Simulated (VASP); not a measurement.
# BaNi2As2 (I4/mmm) in VASP: single point with PBEsol

Aim: the single point of BaNi2As2 with PBEsol.

Program: VASP 6.6.1. These are calculated values, not measurements. Logs are shortened: lines on timing, memory, paths and dates and some standing lists are left out, and cuts for length are marked.

## Step 1: The crystal as given

The structure is tetragonal, space group I4/mmm (No. 139). The conventional cell has a = 4.104 Å, b = 4.104 Å, c = 11.969 Å, α = 90.00°, β = 90.00°, γ = 90.00°. Ba (site symmetry 4/mmm) is surrounded by 8 As at 3.45 Å and 8 Ni at 3.63 Å. Around Ni (site symmetry -4m2) lie 4 As at 2.34 Å. As (site symmetry 4mm) is surrounded by 4 Ni at 2.34 Å.

The cell is a database's computed one.

## Step 2: Single point, PBEsol

INCAR

```
ALGO     = Normal         # electronic algorithm
EDIFF    = 1E-6           # SCF threshold, eV
ENCUT    = 520            # plane-wave cutoff, eV
GGA      = PS             # functional
ISIF     = 2              # what is computed and relaxed
ISMEAR   = 0              # smearing method
LASPH    = True           # aspherical terms in the spheres
LCHARG   = False          # write CHGCAR
LREAL    = False          # projectors in reciprocal space
LWAVE    = False          # write WAVECAR
NBANDS   = 28             # bands
NELM     = 100            # most SCF steps
PREC     = Accurate       # precision mode
SIGMA    = 0.1            # smearing width, eV
```

KPOINTS

```
k-points
0
Gamma
  6 6 6
```

POSCAR

```
BaNi2As2
1.0
   -2.0520185544      2.0520185544      5.9845112428
    2.0520185544     -2.0520185544      5.9845112428
    2.0520185544      2.0520185544     -5.9845112428
Ba Ni As
1 2 2
Direct
    0.0000000000      0.0000000000      0.0000000000
    0.7500000000      0.2500000000      0.5000000000
    0.2500000000      0.7500000000      0.5000000000
    0.3437567300      0.3437567300      0.0000000000
    0.6562432700      0.6562432700      0.0000000000
```

Potentials or basis: VASP PAW PBE potentials, release 64 (Ba_sv, Ni, As).

The run is started by

```bash
$ cat potpaw_PBE.64/Ba_sv/POTCAR potpaw_PBE.64/Ni/POTCAR potpaw_PBE.64/As/POTCAR > POTCAR
$ mpirun -np 1 vasp_std > vasp.out
```

OUTCAR:

```text
EDIFF = 1E-6
   ENCUT = 520
   GGA = PS
   ISIF = 2
   ISMEAR = 0
   LASPH = True
   LREAL = False
   NELM = 100
   PREC = Accurate

 ion  position               nearest neighbor table
   1  0.000  0.000  0.000-   5 3.45   5 3.45   5 3.45   4 3.45   5 3.45   4 3.45   4 3.45   4 3.45
                             2 3.63   3 3.63   2 3.63   3 3.63   2 3.63   2 3.63   3 3.63   3 3.63
   2  0.750  0.250  0.500-   4 2.34   5 2.34   4 2.34   5 2.34   3 2.90   3 2.90   3 2.90   3 2.90
                             1 3.63   1 3.63   1 3.63   1 3.63
   3  0.250  0.750  0.500-   4 2.34   5 2.34   4 2.34   5 2.34   2 2.90   2 2.90   2 2.90   2 2.90
                             1 3.63   1 3.63   1 3.63   1 3.63
   4  0.344  0.344  0.000-   2 2.34   3 2.34   3 2.34   2 2.34   1 3.45   1 3.45   1 3.45   1 3.45

   5  0.656  0.656  0.000-   3 2.34   2 2.34   2 2.34   3 2.34   1 3.45   1 3.45   1 3.45   1 3.45

  LATTYP: Found a body centered tetragonal cell.
 ALAT       =     4.1040371088
 C/A-ratio  =     2.9164021105

  Lattice vectors:

 A1 = (  -2.0520185544,   2.0520185544,   5.9845112428)
 A2 = (   2.0520185544,  -2.0520185544,   5.9845112428)
 A3 = (   2.0520185544,   2.0520185544,  -5.9845112428)

Analysis of symmetry for initial positions (statically):
=====================================================================
 Subroutine PRICEL returns:
 Original cell was already a primitive cell.

 Routine SETGRP: Setting up the symmetry group for a
 body centered tetragonal supercell.

 Subroutine GETGRP returns: Found 16 space group operations
 (whereof 16 operations were pure point group operations)
 out of a pool of 16 trial point group operations.

The static configuration has the point symmetry D_4h.

Analysis of symmetry for dynamics (positions and initial velocities):
=====================================================================
 Subroutine PRICEL returns:
 Original cell was already a primitive cell.

 Routine SETGRP: Setting up the symmetry group for a
 body centered tetragonal supercell.

 Subroutine GETGRP returns: Found 16 space group operations
 (whereof 16 operations were pure point group operations)
 out of a pool of 16 trial point group operations.

The dynamic configuration has the point symmetry D_4h.

 Subroutine INISYM returns: Found 16 space group operations
 (whereof 16 operations are pure point group operations),
 and found     1 'primitive' translations

----------------------------------------------------------------------------------------

                                     Primitive cell

  volume of cell :     100.7978

  direct lattice vectors                    reciprocal lattice vectors
    -2.052018554  2.052018554  5.984511243     0.000000000  0.243662514  0.083549012
     2.052018554 -2.052018554  5.984511243     0.243662514  0.000000000  0.083549012
     2.052018554  2.052018554 -5.984511243     0.243662514  0.243662514  0.000000000

  length of vectors
     6.651010082  6.651010082  6.651010082     0.257588544  0.257588544  0.344590832

  position of ions in fractional coordinates (direct lattice)
     0.000000000  0.000000000  0.000000000
     0.750000000  0.250000000  0.500000000
     0.250000000  0.750000000  0.500000000
     0.343756730  0.343756730  0.000000000
     0.656243270  0.656243270  0.000000000

  ion indices of the primitive-cell ions
   primitive index   ion index
                 1           1
                 2           2
                 3           3
                 4           4
                 5           5

----------------------------------------------------------------------------------------

 KPOINTS: k-points

Automatic generation of k-mesh.
 Grid dimensions read from file:
 generate k-points for:    6    6    6

 Generating k-lattice:

  Cartesian coordinates                     Fractional coordinates (reciprocal lattice)
     0.000000000  0.040610419  0.013924835     0.166666667  0.000000000  0.000000000
     0.040610419  0.000000000  0.013924835     0.000000000  0.166666667  0.000000000
     0.040610419  0.040610419  0.000000000     0.000000000  0.000000000  0.166666667

  Length of vectors
     0.042931424  0.042931424  0.057431805

  Shift w.r.t. Gamma in fractional coordinates (k-lattice)
     0.000000000  0.000000000  0.000000000

 Subroutine IBZKPT returns following result:
 ===========================================

 Found     30 irreducible k-points:

 Following reciprocal coordinates:
            Coordinates               Weight
  0.000000  0.000000  0.000000      1.000000
  0.166667  0.000000 -0.000000      8.000000
  0.333333  0.000000 -0.000000      8.000000
  0.500000  0.000000 -0.000000      4.000000
  0.166667  0.166667 -0.000000      8.000000
  0.333333  0.166667 -0.000000     16.000000
[... 16 lines left out ...]
 -0.333333 -0.333333  0.166667      8.000000
 -0.166667 -0.333333  0.166667      8.000000
 [... further k-points ...]
   k-points           NKPTS =     30   k-points in BZ     NKDIM =     30   number of bands    NBANDS=     28
   number of dos      NEDOS =    301   number of ions     NIONS =      5
   total plane-waves  NPLWV = 125000
   dimension x,y,z NGX =    50 NGY =   50 NGZ =   50
   dimension x,y,z NGXF=   100 NGYF=  100 NGZF=  100
   ions per type =               1   2   2
   NGX,Y,Z   is equivalent  to a cutoff of  12.50, 12.50, 12.50 a.u.
   NGXF,Y,Z  is equivalent  to a cutoff of  25.00, 25.00, 25.00 a.u.
 SYSTEM =  unknown system
   PREC   = accura    normal or accurate (medium, high low for compatibility)
   ISTART =      0    job   : 0-new  1-cont  2-samecut
   ICHARG =      2    charge: 1-file 2-atom 10-const
   ISPIN  =      1    spin polarized calculation?
   LNONCOLLINEAR =      F non collinear calculations
   LSORBIT =      F    spin-orbit coupling
   LASPH  =      T    aspherical Exc in radial PAW
   ENCUT  =  520.0 eV  38.22 Ry    6.18 a.u.  12.37 12.37 12.37*2*pi/ulx,y,z
   NELM   =    100;   NELMIN=  2; NELMDL= -5     # of ELM steps
   EDIFF  = 0.1E-05   stopping-criterion for ELM
[... 8 lines left out ...]
   TEBEG  =    0.0;   TEEND  =   0.0 temperature during run
   PSTRESS=    0.0 pullay stress
   NELECT =      40.0000    total number of electrons
   NUPDOWN=      -1.0000    fix difference up-down
   EMIN   =  10.00;   EMAX   =-10.00  energy-range for DOS
   EFERMI =   0.00;   METHOD = LEGACY
   ISMEAR =     0;   SIGMA  =   0.10  broadening in eV -4-tet -1-fermi 0-gaus
   EFERMI_NEDOS =   21; number of points for ismear=-14 and -15
   IALGO  =     38    algorithm
   IMIX   =      4    mixing-type and parameters
     AMIX     =   0.40;   BMIX     =  1.00
     AMIX_MAG =   1.60;   BMIX_MAG =  1.00
  volume/ion in A,a.u.               =      20.16       136.04
  Fermi-wavevector in a.u.,A,eV,Ry     =   1.203034  2.273404 19.691573  1.447290
  Thomas-Fermi vector in A             =   2.338798
   LORBIT       =      0    0 simple, 1 ext, 2 COOP (PROOUT), +10 PAW based schemes
   GGA     = PS    functional components
   LHFCALC =     F    Hartree Fock is set to
   AEXX    =    0.0000 exact exchange contribution
   IVDW    =     0    specifies the selected vdW correction
   LEPSILON=     F    determine dielectric tensor
   LRPA    =     F    only Hartree local field effects (RPA)
 non-spin polarized calculation
 Gauss-broadening in eV      SIGMA  =   0.10
  energy-cutoff  :      520.00
  volume of cell :      100.80
 maximum number of plane-waves:      2742
 NGX is ok and might be reduce to    50
   NGX = 25   NGY = 25   NGZ = 25

 number of electron      40.0000011 magnetization

 Free energy of the ion-electron system (eV)
  ---------------------------------------------------
  ext. energy  EPLUGINS =         0.00000000
  ---------------------------------------------------
  free energy    TOTEN  =       -28.01761840 eV

  energy without entropy =      -27.99349016  energy(sigma->0) =      -28.00555428

 E-fermi :   5.4293     XC(G=0): -10.5853

 val. band max:        5.4216552146   @ k =  -0.1667   0.1667   0.1667
 cond. band min:       5.4388784193   @ k =  -0.3333   0.5000   0.1667
 fundamental gap:      0.0172232047
 Fermi energy:         5.4292846060

 k-point     1 :       0.0000    0.0000    0.0000
  band No.  band energies     occupation
      1     -22.4126      2.00000
      2      -7.8750      2.00000
      3      -7.4581      2.00000
      4      -7.4581      2.00000
      5      -7.0597      2.00000
      6      -4.9158      2.00000
[... 20 lines left out ...]
     27       9.7448      0.00000
     28      10.3478      0.00000

 k-point     2 :       0.1667    0.0000   -0.0000
  band No.  band energies     occupation
      1     -22.4013      2.00000
      2      -7.8763      2.00000
      3      -7.7573      2.00000
      4      -7.4394      2.00000
      5      -6.6538      2.00000
      6      -5.0509      2.00000
[... 20 lines left out ...]
     27      10.2526      0.00000
     28      10.3801      0.00000

 k-point     3 :       0.3333    0.0000   -0.0000
  band No.  band energies     occupation
      1     -22.3785      2.00000
      2      -8.1852      2.00000
      3      -7.7259      2.00000
      4      -7.4015      2.00000
      5      -6.0829      2.00000
      6      -5.3398      2.00000
[... 20 lines left out ...]
     27      10.1113      0.00000
     28      10.2499      0.00000

 k-point     4 :       0.5000    0.0000   -0.0000
  band No.  band energies     occupation
      1     -22.3670      2.00000
      2      -8.3389      2.00000
      3      -7.6512      2.00000
      4      -7.3823      2.00000
      5      -5.8253      2.00000
      6      -5.4777      2.00000
[... 578 lines left out ...]
     27       9.6004      0.00000
     28       9.6277      0.00000

 k-point    23 :      -0.3333   -0.3333    0.1667
  band No.  band energies     occupation
      1     -22.3898      2.00000
      2      -8.0152      2.00000
      3      -7.7381      2.00000
      4      -7.5986      2.00000
      5      -6.1553      2.00000
      6      -5.2226      2.00000
[... 20 lines left out ...]
     27      10.3316      0.00000
     28      10.5788      0.00000

 k-point    24 :      -0.1667   -0.3333    0.1667
  band No.  band energies     occupation
      1     -22.4010      2.00000
      2      -8.0422      2.00000
      3      -7.7198      2.00000
      4      -7.4399      2.00000
      5      -6.4018      2.00000
      6      -5.1638      2.00000
[... 20 lines left out ...]
     27       9.8975      0.00000
     28      10.2742      0.00000

 [... further k-points ...]

------------------------ aborting loop because EDIFF is reached ----------------------------------------

  FORCE on cell =-STRESS in cart. coord.  units (eV):
  Direction    XX          YY          ZZ          XY          YZ          ZX
  --------------------------------------------------------------------------------------
  -------------------------------------------------------------------------------------
  Total       -1.1850752     -1.1850752     -1.3097863      0.0000000      0.0000000      0.0000000
  in kB      -18.8367184    -18.8367184    -20.8189957      0.0000000      0.0000000      0.0000000
  external PRESSURE =     -19.4974775 kB  Pullay stress =       0.0000000 kB

 VOLUME and BASIS-vectors are now :
 -----------------------------------------------------------------------------
  energy-cutoff  :      520.00
  volume of cell :      100.80
      direct lattice vectors                 reciprocal lattice vectors
    -2.052018554  2.052018554  5.984511243     0.000000000  0.243662514  0.083549012
     2.052018554 -2.052018554  5.984511243     0.243662514  0.000000000  0.083549012
     2.052018554  2.052018554 -5.984511243     0.243662514  0.243662514  0.000000000

 POSITION                                       TOTAL-FORCE (eV/Angst)
 -----------------------------------------------------------------------------------
      0.00000      0.00000      0.00000        -0.000000     -0.000000      0.000000
      0.00000      2.05202      2.99226        -0.000000     -0.000000      0.000000
      2.05202      0.00000      2.99226        -0.000000     -0.000000      0.000000
      0.00000      0.00000      4.11443         0.000000      0.000000      0.071833
      0.00000      0.00000      7.85459         0.000000      0.000000     -0.071833
 -----------------------------------------------------------------------------------
    total drift:                               -0.000000      0.000000      0.000000

  FREE ENERGIE OF THE ION-ELECTRON SYSTEM (eV)
  ---------------------------------------------------
  free  energy   TOTEN  =       -28.0176184019 eV

  energy  without entropy=      -27.9934901602  energy(sigma->0) =      -28.00555428
```

Wall time 92 s (1 thread of Intel Xeon 6975P-C (Granite Rapids), shared host); peak memory 0.4 GiB.

Results:

| Property | Result |
| --- | --- |
| Free energy | -28.0176 eV |
| Pressure | -1.9 GPa |
| Largest force | 0.072 eV/Å |
| Band gap on the k mesh | none (metal or under the smearing width) |

Forces on the atoms (eV/Å):
```
Ba   0.000  0.000  0.000
Ni   0.000  0.000  0.000
Ni   0.000  0.000  0.000
As   0.000  0.000  0.072
As   0.000  0.000 -0.072
```

Stress tensor (GPa, compression positive):
```
-1.88  0.00  0.00
 0.00 -1.88  0.00
 0.00  0.00 -2.08
```

Levels at points of the mesh, in eV from the Fermi level:
```csv
k point,band 17,band 18,band 19,band 20,band 21,band 22
"(0.00, 0.00, 0.00)",-1.22,-1.22,-0.94,0.41,1.75,1.75
"(0.50, 0.00, 0.00)",-1.58,-1.49,0.25,0.37,0.55,0.89
"(0.50, 0.50, 0.00)",-1.57,-1.53,-1.13,-0.88,-0.75,-0.71
"(0.50, 0.50, 0.50)",-1.04,-0.94,-0.46,-0.25,0.66,1.65
```

Caveat: the k mesh is coarse (spacing up to 0.36 Å⁻¹), so the values aren't converged; the PAW data sets were made with another functional, which shifts forces and pressure a little.
